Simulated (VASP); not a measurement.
# Si: how does this run end? (forces in the RPA)

Si, C2/m (no. 12), 2 atoms in the cell. PBE, RPA forces; PAW potentials Si_GW (PBE set).

INCAR.step1:
```
SYSTEM = Si
ISMEAR = 0
SIGMA = 0.05
EDIFF = 1E-8
PREC = Accurate
LASPH = .TRUE.
LREAL = .FALSE.
LCHARG = .FALSE.
ENCUT = 250
GGA = PE
LWAVE = .TRUE.
ALGO = Normal
```

INCAR.step2:
```
SYSTEM = Si
ISMEAR = 0
SIGMA = 0.05
EDIFF = 1E-8
PREC = Accurate
LASPH = .TRUE.
LREAL = .FALSE.
LCHARG = .FALSE.
ENCUT = 250
GGA = PE
ALGO = ACFDT
LRPAFORCE = .TRUE.
LFOCKSTD = .TRUE.
NOMEGA = 10
ISIF = 0
LOPTICS = .TRUE.
PRECFOCK = Normal
LWAVE = .FALSE.
MAXMEM = 3500
```

KPOINTS:
```
Automatic mesh
0
Gamma
  2 2 2
  0 0 0
```

POSCAR:
```
Si
1.0
    0.0000000000      2.7218511865      2.7218511865
    2.7218511865      0.0000000000      2.7218511865
    2.7218511865      2.7218511865      0.0000000000
Si
2
Direct
    0.4862000000      0.5376000000      0.4665300000
    0.7340580000      0.7975220000      0.7264510000
```

Commands (each step's output is kept before the next begins):
```
cat potpaw_PBE.64/Si_GW/POTCAR > POTCAR
cp INCAR.step1 INCAR
mpirun -np 8 vasp_std > vasp.out
cp INCAR.step2 INCAR
mpirun -np 8 vasp_std > vasp.out
```

## Answer

VASP stops with «Currently RPA forces (LRPAFORCES = .TRUE.) can be calculated only with the formalism of euclidean quantum field theory (imaginary time Greens functions). That is, only ALGO = RPAR[K] | G0W0R[K] or similar options are supported».

Cause: forces asked of the quartic-scaling algorithm.

Changes that mend it:
```
(step 2)
- ALGO = ACFDT
+ ALGO = RPAR
```
